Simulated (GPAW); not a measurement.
The system is SiC (Moissanite 3C).

```
Si C
1.0
     0.00000    2.17900    2.17900
     2.17900    0.00000    2.17900
     2.17900    2.17900    0.00000
Si C
1 1
Direct
  0.00000 0.00000 0.00000
  0.25000 0.25000 0.25000
```

Program: GPAW 26.7.0. Alike in all runs: no spin polarisation; cell as given; smearing fermi-dirac 0.05 eV. Hardware: 1 thread of Arm Neoverse V1, on a shared host.

**Question.** Order these runs on this cell by their wall time, lowest first.
A. task single point; level BHandHLYP; potentials or basis GPAW PAW data sets (gpaw-data 1.2.1), pw; k mesh 5 × 5 × 5; cutoff (eV) 600; maxiter 60; mesh quality coarse
B. task band structure; level rSCAN; potentials or basis GPAW PAW data sets (gpaw-data 1.2.1), pw; k mesh 10 × 10 × 10; cutoff (eV) 800; maxiter 150; band path GXWKGLUWLK,UX; band points 100; mesh quality not flagged
C. task band structure; level WC; potentials or basis PAW data sets generated in the run's folder for this functional, pw; k mesh 10 × 10 × 10; cutoff (eV) 800; maxiter 150; band path GXWKGLUWLK,UX; band points 80; mesh quality not flagged

**Answer.** C (29 s), B (100 s), A (1700 s).

Caveats: some runs use coarse meshes.

Runs at the PBE level aren't shown here.
